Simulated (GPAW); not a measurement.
Runs of GPAW 26.7.0 on YAs. Symmetry: Fm-3m, No. 225, cubic system. The conventional cell has a = 5.810 Å, b = 5.810 Å, c = 5.810 Å, α = 90.00°, β = 90.00°, γ = 90.00°. Around Y (site symmetry m-3m) lie 6 As at 2.90 Å. As (site symmetry m-3m) is surrounded by 6 Y at 2.90 Å. 

```tsv
task	level	potentials or basis	U	k mesh	cutoff (eV)	smearing	valence bands	conduction bands	scissors	integrate gamma	bse mode	other keys	gap on the mesh (eV)	pressure (GPa)
optical spectrum	LDA+U	the program's PAW data sets (release 1.2.1) made for this functional, pw	Y d U = 8 eV	6 × 6 × 6	450	fermi-dirac 0.001 eV	-	-	0 eV	-	-	-	0.07	-
single point	LDA+U	the program's PAW data sets (release 1.2.1) made for this functional, pw	Y d U = 8 eV	6 × 6 × 6	450	fermi-dirac 0.05 eV	-	-	-	-	-	-	0.08	(a)
single point	PBEsol+D4	PAW data sets generated in the run's folder for this functional, pw	-	8 × 8 × 8	600	gaussian 0.05 eV	-	-	-	-	-	-	none	-3.9
energy-loss spectrum	LDA+U	the program's PAW data sets (release 1.2.1) made for this functional, pw	Y d U = 8 eV	6 × 6 × 6	450	fermi-dirac 0.05 eV	-	-	-	-	-	several, not listed	0.08	-
single point	LDA	the program's PAW data sets (release 1.2.1) made for this functional, pw	-	8 × 8 × 8	600	gaussian 0.05 eV	-	-	-	-	-	-	none	-4.7
single point	PBE	GPAW PAW data sets (gpaw-data 1.2.1), pw	-	8 × 8 × 8	600	gaussian 0.1 eV	-	-	-	-	-	-	none	(b)
```

Alike in all rows: no spin polarisation; cell as given.

**Question.** Fill in the values left out.

**Answer.** (a) 6.8; (b) 0.5.

Caveats: the U is typed as a test and isn't derived for this compound (some runs); response on these states lacks terms of the Hamiltonian (some runs); with so narrow a direct gap the onset needs a denser k mesh (some runs); the long-wavelength limit can be off by several per cent where d states take part (some runs); independent-particle spectra lack excitons (some runs); the cutoff is short for stress and forces, so pressures can be off by a GPa or more (some runs); pairwise dispersion overbinds metals, which lowers pressure and volume (some runs).

A k mesh can miss the band edges, and the runs leave out spin-orbit coupling on As, Y.

A gap of «none» marks a metal or a gap under the smearing width.

Cost: 6 timed runs behind this (inputs of 2 atoms) took 9.2 s to 3.2 min of wall time each (median 20 s), on one thread of Arm Neoverse V1. For example: LDA+U single point, 9.2 s; LDA single point, 17 s; PBE single point, 18 s; PBEsol+D4 single point, 22 s. This isn't a like-for-like benchmark. The hosts were shared with other jobs.
